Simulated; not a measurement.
Runs of the program on LiCl. It takes space group Fm-3m (No. 225, cubic). Conventional cell: a = 5.130 Å, b = 5.130 Å, c = 5.130 Å, α = 90.00°, β = 90.00°, γ = 90.00°. Cl (site symmetry m-3m) is surrounded by 6 Li at 2.56 Å. Around Li (site symmetry m-3m) lie 6 Cl at 2.56 Å.

```csv
task,level,potentials or basis,cell,k mesh,cutoff (eV),smearing,points for each segment of the path,mesh quality,gap on the mesh (eV),pressure (GPa),relaxed volume (Å³/atom)
relaxation of cell and atoms,PBEsol0,built-in PAW,relaxed,5 × 5 × 5,420,fermi-dirac 0.05 eV,-,coarse,8.58,-,(b)
relaxation of cell and atoms,PBEsol+D4,built-in PAW,relaxed,9 × 9 × 9,420,fermi-dirac 0.05 eV,-,not flagged,6.46,0.0,15.93
relaxation of cell and atoms,B3LYP,built-in PAW,relaxed,5 × 5 × 5,420,fermi-dirac 0.05 eV,-,coarse,7.98,-,17.35
band structure,PBE0,built-in PAW,as given,5 × 5 × 5,420,fermi-dirac 0.05 eV,4,coarse,8.45,-,-
relaxation of cell and atoms,PBE0,built-in PAW,relaxed,5 × 5 × 5,420,fermi-dirac 0.05 eV,-,coarse,8.51,-,(a)
relaxation of cell and atoms,HSEsol,built-in PAW,relaxed,5 × 5 × 5,420,fermi-dirac 0.05 eV,-,coarse,7.84,-,16.11
band structure,revPBE,built-in PAW,as given,9 × 9 × 9,420,fermi-dirac 0.05 eV,14,not flagged,6.53,2.1,-
band structure,RPBE+D4,built-in PAW,"another cell of the same crystal, with 2 atoms",9 × 9 × 9,420,gaussian 0.01 eV,14,not flagged,6.58,-0.6,-
relaxation of cell and atoms,RPBE+D3(BJ),built-in PAW,relaxed,9 × 9 × 9,420,fermi-dirac 0.05 eV,-,not flagged,7.18,0.0,13.50
band structure,PBE,built-in PAW,as given,9 × 9 × 9,420,fermi-dirac 0.05 eV,14,not flagged,6.33,0.4,-
electron localisation function,revPBE,built-in PAW earlier set,as given,9 × 9 × 9,900,gaussian 0.05 eV,-,not flagged,6.53,2.1,-
band structure,PBEsol0,built-in PAW,as given,5 × 5 × 5,420,fermi-dirac 0.05 eV,4,coarse,8.28,-,-
```

Alike in all rows: no spin polarisation.

**Question.** Fill in the values left out.

**Answer.** (a) 16.69; (b) 16.08.

Caveats: some runs use coarse meshes; the PAW data sets come from PBE, with cores solved anew for the run's functional, which leaves a small shift of forces and pressure (some runs); odd divisions of the mesh miss points on the zone boundary, where band edges often lie, so the gap on the mesh can be too wide (some runs); the plane-wave basis is chosen anew once the cell has moved, so the energies of steps on either side of that aren't comparable (some runs); the potentials were made for another functional, which shifts forces and pressure (some runs); the volume moved by over 15 % (some runs); the volume moved by -20 % from the deposited cell, more than functionals usually miss (some runs).

A k mesh can miss the band edges.

Not every run made on this cell is shown here.

Run times: 12 timed runs behind this (inputs of 2 atoms) took 1.7 to 59 s of wall time each (median 7.7 s), on 1 to 2 threads of various AMD EPYC, Arm Neoverse and Intel Xeon processors. For example: revPBE band structure, 1.7 s on 2 threads; RPBE+D4 band structure, 2.2 s on one thread; RPBE+D3(BJ) cell relaxation, 2.6 s on 2 threads; PBE0 cell relaxation, 14 s on 2 threads; HSEsol cell relaxation, 20 s on 2 threads; PBEsol0 band structure, 59 s on 2 threads. Launch command of the longest: `dft run input.yaml --threads 2 --pin off --max-ram 5632MiB --backend cpu --events-out ev --progress --plain --runs-dir out`. The times give a sense of scale, and aren't a controlled comparison. The hosts were shared, so the times are rough. The program was a development build.
